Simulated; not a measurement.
Runs of the program on Co. It takes space group P-3m1 (No. 164, trigonal). The conventional cell has a = 2.487 Å, b = 2.487 Å, c = 4.063 Å, α = 90.00°, β = 90.00°, γ = 120.00°. Around Co (site symmetry 3m) lie 12 Co at 2.42 to 2.55 Å. This isn't the form of Co at room conditions, which is hcp.

| task | level | cutoff (eV) | pressure (GPa) | moment (μB) | V0 of scaled cells (Å³/atom) | B0 (GPa) | largest force (eV/Å) |
| --- | --- | --- | --- | --- | --- | --- | --- |
| band structure | r2SCAN | 328 | (b) | 3.59 | - | - | (a) |
| equation of state | r2SCAN | - | - | - | 10.73 | 226 | - |
| band structure | LDA | 328 | -17.9 | 3.17 | - | - | 0.41 |
| equation of state | PBEsol | - | - | - | 10.41 | (c) | - |
| band structure | PBEsol | 328 | -9.4 | 3.26 | - | - | 0.44 |

Alike in all rows: potentials or basis all-electron LAPW, scalar-relativistic; spin collinear, ferromagnetic start; cell as given; k mesh 12 × 12 × 7; smearing fermi-dirac 0.05 eV; basis error allowed 0.001 eV/atom.

Q: Estimate the missing entries.

A: (a) 0.17; (b) -3.2; (c) 233.

Caveats: the cell was scaled at fixed shape and fractional positions, which overstates the stiffness of a crystal with free parameters, most of all of layers and chains (some runs).

Not every run made on this cell is shown here.

Wall times with 2 atoms in the input: LDA band structure, 27 s; PBEsol band structure, 29 s; r2SCAN band structure, 55 s; PBEsol equation of state, 4.1 min; r2SCAN equation of state, 9.8 min. They ran on 2 threads of Arm Neoverse V2 or Intel Xeon Platinum 8375C (Ice Lake). The times give a sense of scale, and aren't a controlled comparison. The hosts were shared, so the times are rough. The program was a development build.
